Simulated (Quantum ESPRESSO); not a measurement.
# HfPbO3 in Quantum ESPRESSO: the effect of target pressure

HfPbO3:

```xyz
5
Lattice="4.1555 0.0000 0.0000 0.0000 4.1555 0.0000 0.0000 0.0000 4.1555" Properties=species:S:1:pos:R:3 pbc="T T T"
Pb    0.0000    0.0000    0.0000
Hf    2.0777    2.0777    2.0777
O     2.0777    2.0777    0.0000
O     2.0777    0.0000    2.0777
O     0.0000    2.0777    2.0777
```

The cell comes from a database or a generator and needn't be the stable form of this composition.

Alike in all runs:

* Program: Quantum ESPRESSO 7.5
* Task: phonons
* Functional: PBE
* Potentials or basis: GBRV 1.5 PBE
* Cutoff: 612 eV
* Density cutoff: 4898 eV
* k mesh: 2 × 2 × 2, shifted
* Occupations: fermi-dirac, width 0.05 eV
* Spin: no spin polarisation

Each run relaxes the cell or the atoms first.

```tsv
target pressure	relaxed volume (Å³/atom)	dielectric constant (mean)	highest phonon frequency (cm⁻¹)
0 GPa	14.38	8.43	548
10 GPa	13.63	8.49	623
25 GPa	12.79	8.61	715
50 GPa	?	?	?
80 GPa	10.99	9.12	951
```

Problem. What does the run with target pressure 50 GPa give?

Solution. Relaxed volume 11.81 Å³/atom; dielectric constant 8.83 mean; highest phonon frequency 836 cm⁻¹.

Worked out: In Murnaghan's law V^(-B') rises as a straight line in P. The other rows fit best with B' = 3.9, V0 = 14.38 Å³/atom and B0 = 168 GPa, which gives 11.81 Å³/atom at 50 GPa, against the run's 11.81. A parabola through the other rows of the dielectric constant, of slope 0.00919  per GPa there, gives 8.82 , against the run's 8.83. A parabola through the other rows of the highest phonon frequency, of slope 4.42 cm⁻¹ per GPa there, gives 846 cm⁻¹, against the run's 836.

Caveats: all runs use coarse meshes; some modes are imaginary (some runs); the cell is more than 3 GPa from zero pressure, which shifts response properties (some runs); the volume moved by over 15 % at a fixed basis, so the end points are rough (some runs).

Run times: 5 timed runs behind this (PBE phonon) needed 6.2 to 6.8 min of wall time each (median 6.7 min), on one thread of Arm Neoverse V1. The hosts were shared with other jobs, which can slow a run.
